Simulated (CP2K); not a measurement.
**TaC under changes of volume**

One of the cells (10.985 Å³/atom); the others are scaled copies at fixed shape and fractional positions:

```
CELL_PARAMETERS angstrom
3.14380 0.00000 0.00000
1.57190 2.72261 0.00000
1.57190 0.90754 2.56690
ATOMIC_POSITIONS crystal
Ta 0.00000 0.00000 0.00000
C 0.50000 0.50000 0.50000
```

```yaml
Program: CP2K 2026.2
Functional: PBEsol
Potentials_or_basis: POTENTIAL_UZH Ta GTH-PBE-q13, C GTH-PBE-q4; TZVP-MOLOPT-PBE-GTH basis
Density_cutoff: 6123 eV
k_mesh: 10 × 10 × 10
Occupations: fermi-dirac, width 0.05 eV
Spin: no spin polarisation
```

```tsv
volume (Å³/atom)	energy over the lowest point (meV/atom)	pressure (GPa)
10.326	?	?
10.546	11.14	11.7
10.766	0.51	4.0
10.985	0.00	-3.0
11.205	8.59	-9.3
11.425	25.38	-15.0
11.645	49.56	-20.1
```

Question: What does the run at 10.326 Å³/atom give?

Answer: Energy over the lowest point 33.00 meV/atom; pressure 20.3 GPa.

Worked out: A Birch-Murnaghan fit of order 3 (a polynomial in V^(-2/3)) to the other rows has its minimum at 10.89 Å³/atom with B0 = V·E''(V) = 344 GPa and B' = 4.3. It gives 33.05 meV/atom at 10.326 Å³/atom, against the run's 33.00, and -dE/dV = 20.4 GPa, against 20.3.

Energies are extrapolated to zero smearing.

Caveats: the potentials were made for another functional, which shifts forces and pressure; the basis of atomic orbitals isn't converged, which shifts pressures, moduli and gaps.

Timing: 7 timed runs behind this (PBEsol single point; inputs of 2 atoms) took 92 s to 2.8 min of wall time each (median 1.8 min), on one thread of Arm Neoverse V2. Launch command: `OMP_NUM_THREADS=1 cp2k.psmp -i tac_eos.inp -o tac_eos.out`. The hosts were shared with other jobs, which can slow a run.
